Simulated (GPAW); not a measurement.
# GeSe (Pnma) in GPAW: band structure with BLYP

Aim: the band structure of GeSe with BLYP.

Everything below comes from runs of GPAW 26.7.0. Logs are shortened: lines on timing, memory, paths and dates and some standing lists are left out, and cuts for length are marked. The log counts tension as positive stress, the text compression.

## Step 1: The crystal as given

The structure is orthorhombic, space group Pnma (No. 62). The conventional cell has a = 10.790 Å, b = 3.820 Å, c = 4.380 Å, α = 90.00°, β = 90.00°, γ = 90.00°. Se (site symmetry m) is surrounded by 3 Ge at 2.54 to 2.58 Å. Ge (site symmetry m) has 3 Se at 2.54 to 2.58 Å as nearest neighbours.

## Step 2: Band structure, BLYP

The input, run.py:

```python
from ase.dft.bandgap import bandgap
from ase.io import read, write
from ase.units import GPa
from gpaw import GPAW, PW, setup_paths

setup_paths.insert(0, '.')

atoms = read('POSCAR')

calc = GPAW(mode=PW(600),
            xc='BLYP',
            kpts={'size': (3, 7, 6), 'gamma': True},
            occupations={'name': 'fermi-dirac', 'width': 0.05},
            nbands=37,
            convergence={'density': 1e-05, 'energy': 1e-05},
            eigensolver='davidson',
            maxiter=150,
            txt='gpaw.txt')
atoms.calc = calc
energy = atoms.get_potential_energy()
forces = atoms.get_forces()
stress = atoms.get_stress()
calc.write('gs.gpw')
write('result.traj', atoms)
print(f'Energy: {energy:.6f} eV')
print('Forces (eV/A):')
print(forces.round(4))
print('Stress (GPa):', (stress / GPa).round(3))
print('Fermi level:', round(calc.get_fermi_level(), 4), 'eV')
print(f'Gap: {bandgap(calc)[0]:.4f} eV, direct: {bandgap(calc, direct=True)[0]:.4f} eV')

path = atoms.cell.bandpath('GXSYGZURTZ,YT,UX,SR', npoints=60, eps=1e-4)
bs_calc = calc.fixed_density(kpts=path, symmetry='off', nbands=66,
                             convergence={'bands': 'CBM+6.0', 'eigenstates': 1e-6}, txt='bands.txt')
bs = bs_calc.band_structure()
bs.write('bs.json')
print(f'Gap on the path: {bandgap(bs_calc)[0]:.4f} eV')
```

The input, POSCAR:

```
GeSe
1.0
   10.7900000000      0.0000000000      0.0000000000
    0.0000000000      3.8200000000      0.0000000000
    0.0000000000      0.0000000000      4.3800000000
Se Ge
4 4
Direct
    0.1480000000      0.2500000000      0.5030000000
    0.6480000000      0.2500000000      0.9970000000
    0.3520000000      0.7500000000      0.0030000000
    0.8520000000      0.7500000000      0.4970000000
    0.8790000000      0.2500000000      0.1060000000
    0.3790000000      0.2500000000      0.3940000000
    0.6210000000      0.7500000000      0.6060000000
    0.1210000000      0.7500000000      0.8940000000
```

Potentials or basis: PAW data sets generated in the run's folder for this functional, pw.

Run with:

```
gpaw-setup -f BLYP Ge Se
OMP_NUM_THREADS=1 python run.py
```

gpaw.txt:

```text
__  _  _
 | _ |_)|_||  |
 |__||  | ||/\| - 26.7.0

Input parameters:
  mode=PW(ecut=600.0),
  convergence={'density': 1e-05, 'energy': 1e-05},
  eigensolver=Davidson(niter=2),
  kpts=MonkhorstPack(size=(3, 7, 6), gamma=True),
  maxiter=150,
  nbands=37,
  occupations=Occupations(name='fermi-dirac', width=0.05),
  xc=XC(name='BLYP')

Diagonalizing LCAO Hamiltonian
Converting LCAO to pw mode
   .--------------------------.
  /|  Ge                      |
 * |               Se         |
 | |                      Se  |
 | | Se                       |
 | .--------Ge----------------.
 |/                      Ge  /
 *--------------------------*

Atoms  # Å, Bohr magnetons
|   | symbol |        x |        y |        z |    initial magnetic moments |
|---|--------|----------|----------|----------|-----------------------------|
| 0 |     Se | 1.596920 | 0.955000 | 2.203140 | ( 0.0000,  0.0000,  0.0000) |
| 1 |     Se | 6.991920 | 0.955000 | 4.366860 | ( 0.0000,  0.0000,  0.0000) |
| 2 |     Se | 3.798080 | 2.865000 | 0.013140 | ( 0.0000,  0.0000,  0.0000) |
| 3 |     Se | 9.193080 | 2.865000 | 2.176860 | ( 0.0000,  0.0000,  0.0000) |
| 4 |     Ge | 9.484410 | 0.955000 | 0.464280 | ( 0.0000,  0.0000,  0.0000) |
| 5 |     Ge | 4.089410 | 0.955000 | 1.725720 | ( 0.0000,  0.0000,  0.0000) |
| 6 |     Ge | 6.700590 | 2.865000 | 2.654280 | ( 0.0000,  0.0000,  0.0000) |
| 7 |     Ge | 1.305590 | 2.865000 | 3.915720 | ( 0.0000,  0.0000,  0.0000) |

Unit cell  # Å
| periodic |         x |        y |        z |   lengths |    angles |
|----------|-----------|----------|----------|-----------|-----------|
|      yes | 10.790000 | 0.000000 | 0.000000 | 10.790000 | 90.000000 |
|      yes |  0.000000 | 3.820000 | 0.000000 |  3.820000 | 90.000000 |
|      yes |  0.000000 | 0.000000 | 4.380000 |  4.380000 | 90.000000 |

Number of symmetries: 2
Symmetry operations  # r_c * U_cc + t_c -> r_c
|   | kind |            matrix            |
|---|------|------------------------------|
| 0 |  E   |  1, 0, 0,  0, 1, 0,  0, 0, 1 |
| 1 |  i   | -1, 0, 0,  0,-1, 0,  0, 0,-1 |

BZ-sampling:
  Number of BZ points: 126
  Number of IBZ points: 64

  Monkhorst-Pack size: [3, 7, 6]
  Monkhorst-Pack shift: [0.0, 0.0, 0.08333333333333333]

K-points  # in reciprocal-cell coordinates
|     |                                coordinates |     weight |
|-----|--------------------------------------------|------------|
|   0 | (  0.00000000,   0.00000000,   0.00000000) | 0.00793651 |
|   1 | (  0.00000000,   0.00000000,   0.16666667) | 0.01587302 |
|   2 | (  0.00000000,   0.00000000,   0.33333333) | 0.01587302 |
|   3 | (  0.00000000,   0.00000000,   0.50000000) | 0.00793651 |
|   4 | (  0.00000000,   0.14285714,  -0.33333333) | 0.01587302 |
|   5 | (  0.00000000,   0.14285714,  -0.16666667) | 0.01587302 |
|   6 | (  0.00000000,   0.14285714,   0.00000000) | 0.01587302 |
|   7 | (  0.00000000,   0.14285714,   0.16666667) | 0.01587302 |
|   8 | (  0.00000000,   0.14285714,   0.33333333) | 0.01587302 |
|   9 | (  0.00000000,   0.14285714,   0.50000000) | 0.01587302 |
| ... |                                            |            |
|  63 | (  0.33333333,   0.42857143,   0.50000000) | 0.01587302 |

Plane wave coefficients: 6065
Cutoff: 600.0 eV

Spin-components: 1 (collinear spins)
Bands:           37
Projectors:      40
Spin-degeneracy: 2
Datatype:        complex128

Parallelization:
  kpt:    1
  domain: 1
  band:   1

Density:
  Valence electrons: 40.0
  Components: 1
  Grid points: [63 24 25]
  Charge: 0.0  # |e|

Potential:
  Grid points: [63 24 25]

species:
  Se:
    name:    Selenium
    Z:       34.0
    valence: 6
    core:    28
    charge:  0.0  # [|e|]
    compensation charges:
      type: gauss
      rc: 0.27  # [Å]
      lmax: 2
    cutoffs:
      filter: 1.77  # [Å]
      core: 2.67  # [Å]
    projectors
    | kind |    occ | energy [eV] | rcut [Å] |
    |------|--------|-------------|----------|
    |   4s |  2.000 |     -17.183 |    0.847 |
    |   4p |  4.000 |      -6.370 |    1.005 |
    |    s |        |      10.028 |    0.847 |
    |    p |        |      20.842 |    1.005 |
    |    d |        |       0.000 |    0.847 |

    Using partial waves for Se as LCAO basis

  Ge:
    name:    Germanium
    Z:       32.0
    valence: 4
    core:    28
    charge:  0.0  # [|e|]
    compensation charges:
      type: gauss
      rc: 0.32  # [Å]
      lmax: 2
    cutoffs:
      filter: 1.77  # [Å]
      core: 3.42  # [Å]
    projectors
    | kind |    occ | energy [eV] | rcut [Å] |
    |------|--------|-------------|----------|
    |   4s |  2.000 |     -11.662 |    1.005 |
    |   4p |  2.000 |      -3.790 |    1.005 |
    |    s |        |      15.550 |    1.005 |
    |    p |        |      23.421 |    1.005 |
    |    d |        |       0.000 |    1.005 |

    Using partial waves for Ge as LCAO basis

Reference energy: -492894.857388  # eV

eigensolver:
  Davidson
  Converge bands: occupied
  niter=2

density mixing:
  MSR1-Mixer
  Pratt-step length: 0.05
  Maximum mixing coefficient: 0.75
  Old densities: 10
  SVD Regularization: 0.005
  Good broyden scale: 1.0
  Trust region scale: 1.0
  Backstep threshold: 4.0
  History deletion threshold: 6.0
  Fourier metric: weight=20.0, sigma=0.015

occupation numbers:
  Fermi-Dirac:
    width: 0.0500  # eV

poisson solver:
  ecut: 4800.0  # eV

xc functional:
  name: BLYP with 2 nearest neighbor stencil

convergence criteria:
- Maximum integral of absolute [dens]ity change: 1e-05 electrons / valence electron
- Maximum [total energy] change in last 3 cyles: 1e-05 eV / valence electron
- Maximum integral of absolute [eigenst]ate change: 4e-08 eV^2 / valence electron
maximum number of iterations: 150

SCF iterations
|iter     | |      energy | eigst |  dens |
|---------|-|-------------|-------|-------|
|iter:   1| |  -28.827851 | -0.53 |       |
|iter:   2| |  -28.732667 | -2.40 | -1.03 |
|iter:   3| |  -28.408736 | -2.27 | -1.07 |
|iter:   4| |  -28.406578 | -3.28 | -1.65 |
|iter:   5| |  -28.405246 | -4.10 | -2.20 |
|iter:   6| |  -28.405369 | -5.06 | -2.66 |
|iter:   7| |  -28.405460c| -5.79 | -3.25 |
|iter:   8| |  -28.405388c| -6.32 | -3.27 |
|iter:   9| |  -28.405390c| -7.22 | -3.81 |
|iter:  10| |  -28.405391c| -8.09c| -4.55 |
|iter:  11| |  -28.405391c| -8.78c| -5.22c|

Converged in 11 steps
Energy contributions relative to reference atoms: (reference = -492894.857388)

Energy contributions:
  Kinetic:          98.143210
  Coulomb:         -92.454532
  Zero:              0.025296
  External:          0.000000
  Xc:              -34.119356
  Entropy:          -0.000016
  Spinorbit:         0.000000
  ----------------------------
  Free energy:     -28.405399
  Extrapolated:    -28.405391

dipole moment: (0.001509, 0.000534, 0.000613)  # |e|*Ang

Fermi level: 6.867
Eigenvalues  # (at kpt = [0.000, 0.000, 0.000])
| band index |      eig [eV] | occ [0-2] |
|------------|---------------|-----------|
|          0 |        -8.121 |     2.000 |
|        ... |               |           |
|         12 |         3.144 |     2.000 |
|         13 |         3.597 |     2.000 |
|         14 |         4.483 |     2.000 |
|         15 |         4.663 |     2.000 |
|         16 |         5.174 |     2.000 |
|         17 |         5.398 |     2.000 |
[... 8 lines left out ...]
|         26 |        10.109 |     0.000 |
|         27 |        10.741 |     0.000 |
|        ... |               |           |
|         36 |        14.433 |     0.000 |

Gap: 0.735 eV
Transition (v -> c):
  (s=0, k=2, n=19, [0.00, 0.00, 0.33]) -> (s=0, k=0, n=20, [0.00, 0.00, 0.00])
Direct/indirect transitions are different
Direct gap: 0.826 eV
Transition at: (s=0, k=0, n=19, [0.00, 0.00, 0.00])

Forces  # eV/Ang
|        x |        y |        z |
|----------|----------|----------|
| -0.31897 | -0.00000 | -0.06647 |  # Se   0
| -0.31892 | -0.00000 |  0.06649 |  # Se   1
|  0.31892 |  0.00000 | -0.06649 |  # Se   2
|  0.31897 |  0.00000 |  0.06647 |  # Se   3
|  0.26704 |  0.00000 | -0.05076 |  # Ge   4
|  0.26706 | -0.00000 |  0.05078 |  # Ge   5
| -0.26706 |  0.00000 | -0.05078 |  # Ge   6
| -0.26704 | -0.00000 |  0.05076 |  # Ge   7

Stress tensor  # eV/Ang^3
|         x |         y |         z |
|-----------|-----------|-----------|
| -0.054332 |  0.000000 |  0.000000 |
|  0.000000 | -0.049742 | -0.000000 |
|  0.000000 | -0.000000 | -0.045439 |

# Writing to gs.gpw (mode='')
```

Run time: 8 min. Hardware: 1 thread of Arm Neoverse V1, shared host; peak memory 1 GiB.

What came out:

* Free energy: -28.4054 eV
* Pressure: 8.0 GPa
* Largest force: 0.326 eV/Å
* Band gap on the k mesh: 0.73 eV, indirect (least direct gap 0.83 eV)
* Band gap along the path: 0.78 eV, indirect (least direct gap 0.83 eV)

Forces on the atoms (eV/Å):
```
Se  -0.319  0.000 -0.066
Se  -0.319  0.000  0.066
Se   0.319  0.000 -0.066
Se   0.319  0.000  0.066
Ge   0.267  0.000 -0.051
Ge   0.267  0.000  0.051
Ge  -0.267  0.000 -0.051
Ge  -0.267  0.000  0.051
```

Stress tensor (GPa, compression positive):
```
8.70 0.00 0.00
0.00 7.97 0.00
0.00 0.00 7.28
```

Levels at the corners of the path, in eV from the valence-band top:
```tsv
point	band 16	band 17	band 18	band 19	band 20	band 21	band 22	band 23	band 24	band 25
Γ	-1.77	-1.26	-1.04	-0.74	-0.04	0.78	2.86	2.88	2.98	3.19
X	-1.91	-1.42	-1.42	-1.14	-1.14	1.33	1.33	1.35	1.35	1.88
S	-3.34	-2.16	-2.16	-1.46	-1.46	3.06	3.06	3.37	3.37	5.06
Y	-1.32	-0.91	-0.91	-0.33	-0.33	1.46	1.46	2.19	2.19	2.19
Γ	-1.77	-1.26	-1.04	-0.74	-0.04	0.78	2.86	2.88	2.98	3.19
Z	-2.02	-1.56	-1.56	-0.34	-0.34	2.53	2.53	2.68	2.68	3.65
U	-2.21	-1.53	-1.53	-1.53	-1.53	1.63	1.63	1.63	1.63	2.19
R	-3.94	-1.42	-1.42	-1.42	-1.42	2.73	2.73	2.73	2.73	4.97
T	-1.82	-0.56	-0.56	-0.44	-0.44	1.50	1.50	2.18	2.18	2.26
Z	-2.02	-1.56	-1.56	-0.34	-0.34	2.53	2.53	2.68	2.68	3.65
Y	-1.32	-0.91	-0.91	-0.33	-0.33	1.46	1.46	2.19	2.19	2.19
T	-1.82	-0.56	-0.56	-0.44	-0.44	1.50	1.50	2.18	2.18	2.26
U	-2.21	-1.53	-1.53	-1.53	-1.53	1.63	1.63	1.63	1.63	2.19
X	-1.91	-1.42	-1.42	-1.14	-1.14	1.33	1.33	1.35	1.35	1.88
S	-3.34	-2.16	-2.16	-1.46	-1.46	3.06	3.06	3.37	3.37	5.06
R	-3.94	-1.42	-1.42	-1.42	-1.42	2.73	2.73	2.73	2.73	4.97
```
